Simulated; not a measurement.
# SbPd: do energies and stresses tell the same story?

Method: DFT PBE, scalar-relativistic, plane waves, PAW.

Cutoff 420 eV; k points 12×12×8 on the computed 4-atom cell (Γ-centred); Gaussian smearing, width 0.10 eV; no spin polarisation.

Relaxed cell: P6_3/mmc, a = 4.145 Å, b = 4.145 Å, c = 5.684 Å, α = 90.00°, β = 90.00°, γ = 120.00°, 4 atoms in the primitive cell. Whether it is the stable form of this composition wasn't checked.

Energies at zero smearing and pressures from the stress tensor, at volumes with shape and atoms relaxed:
| V (Å³/atom) | E − E(first) (meV/atom) | P (GPa) |
| --- | --- | --- |
| 18.609 | 0.00 | 18.35 |
| 19.243 | -60.50 | 12.42 |
| 19.878 | -99.58 | 7.49 |
| 20.512 | -120.77 | 3.38 |
| 21.147 | -127.10 | -0.03 |
| 21.781 | -121.11 | -2.87 |
| 22.415 | -104.89 | -5.23 |
| 23.261 | -70.34 | -7.76 |

Task: Check P = −dE/dV between neighbouring volumes, and get the bulk modulus from the pressures alone.

Result: With 1 eV/Å³ = 160.2 GPa:
```json
{"middle V (Å³/atom)": "18.926", "−ΔE/ΔV (GPa)": "15.280", "mean P (GPa)": "15.388"}
{"middle V (Å³/atom)": "19.561", "−ΔE/ΔV (GPa)": "9.868", "mean P (GPa)": "9.954"}
{"middle V (Å³/atom)": "20.195", "−ΔE/ΔV (GPa)": "5.353", "mean P (GPa)": "5.434"}
{"middle V (Å³/atom)": "20.829", "−ΔE/ΔV (GPa)": "1.598", "mean P (GPa)": "1.674"}
{"middle V (Å³/atom)": "21.464", "−ΔE/ΔV (GPa)": "-1.514", "mean P (GPa)": "-1.453"}
{"middle V (Å³/atom)": "22.098", "−ΔE/ΔV (GPa)": "-4.096", "mean P (GPa)": "-4.051"}
{"middle V (Å³/atom)": "22.838", "−ΔE/ΔV (GPa)": "-6.543", "mean P (GPa)": "-6.495"}
```

The two differ by 0.11 GPa at most. The mean of two end pressures misses the average over a step by about ΔV² P″/12, up to 0.09 GPa here; with that taken off 0.02 GPa remains. Around V = 21.147 Å³/atom, the two neighbours give B = −V ΔP/ΔV = 21.147 × 6.25 / 1.269 = 104.2 GPa, against B0 = 103.7 GPa from the Birch–Murnaghan fit of the energies.

Cost: 9 runs of about 5.3 core-minutes in all, on Intel Xeon Platinum 8375C (Ice Lake) (shared hosts).